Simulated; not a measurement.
Crystal: PtS2.

```
CELL_PARAMETERS angstrom
3.54320 0.00000 0.00000
-1.77160 3.06850 0.00000
0.00000 0.00000 5.03880
ATOMIC_POSITIONS crystal
Pt 0.00000 0.00000 0.00000
S 0.66667 0.33333 0.77300
S 0.33333 0.66667 0.22700
```

| Property | Result |
| --- | --- |
| Program | unnamed code |
| Task | relaxation of cell and atoms |
| Functional | HSE06 |
| Potentials or basis | built-in PAW |
| Cutoff | 420 eV (not typed: the program's choice for these potentials) |
| k mesh | 6 × 6 × 4 |
| Occupations | fermi-dirac, width 0.05 eV |
| Spin | no spin polarisation |

At the start: volume 18.26 Å³/atom.

Problem. Where does the relaxation end?

Solution. It ends after 17 steps and the volume is 23.47 Å³/atom (+28.5 %); space group P-3m1 (No. 164, to 0.05 Å).

Step by step:
| step | energy change (eV) | largest force (eV/Å) | volume (Å³) |
| --- | --- | --- | --- |
| 1 | 0.0000 | 0.8858 | 54.78 |
| 2 | -0.0850 | 0.2103 | 57.56 |
| 3 | -0.1065 | 0.0025 | 60.65 |
| 4 | -0.1163 | 0.0614 | 62.42 |
| 5 | -0.1166 | 0.0054 | 62.30 |
| 6 | -0.1243 | 0.0079 | 62.30 |
| 7 | -0.1279 | 0.0058 | 63.51 |
| 8 | -0.1321 | 0.0320 | 65.98 |
| 9 | -0.1326 | 0.0068 | 66.86 |
| 10 | -0.1325 | 0.0137 | 67.93 |
| 11 | -0.1326 | 0.0013 | 67.80 |
| 12 | -0.1345 | 0.0020 | 67.80 |
| 13 | -0.1346 | 0.0011 | 68.55 |
| 14 | -0.1346 | 0.0133 | 70.00 |
| 15 | -0.1345 | 0.0015 | 70.30 |
| 16 | -0.1345 | 0.0003 | 70.42 |
| 17 | -0.1350 | 0.0003 | 70.42 |

Final structure:
```
Pt S
1.0
     3.52722    0.00000    0.00000
    -1.76361    3.05467    0.00000
     0.00000    0.00000    6.53550
Pt S
1 2
Direct
  0.00000 0.00000 0.00000
  0.66667 0.33333 0.81272
  0.33333 0.66667 0.18728
```

Caveat: the volume moved by over 15 %; the plane-wave basis is chosen anew once the cell has moved, so the energies of steps on either side of that aren't comparable; this functional lacks dispersion, which binds the layers, so the pressure and a relaxed spacing across them are unreliable, and here the layers came unbound; the PAW data sets come from PBE, with cores solved anew for the run's functional, which leaves a small shift of forces and pressure.

Run time: the HSE06 cell relaxation behind this (3 atoms in its input) took 3.7 min on one NVIDIA H100 GPU, with 2 threads of AMD EPYC 7R13 (Zen 3). The host was shared with other jobs. The program was a development build.
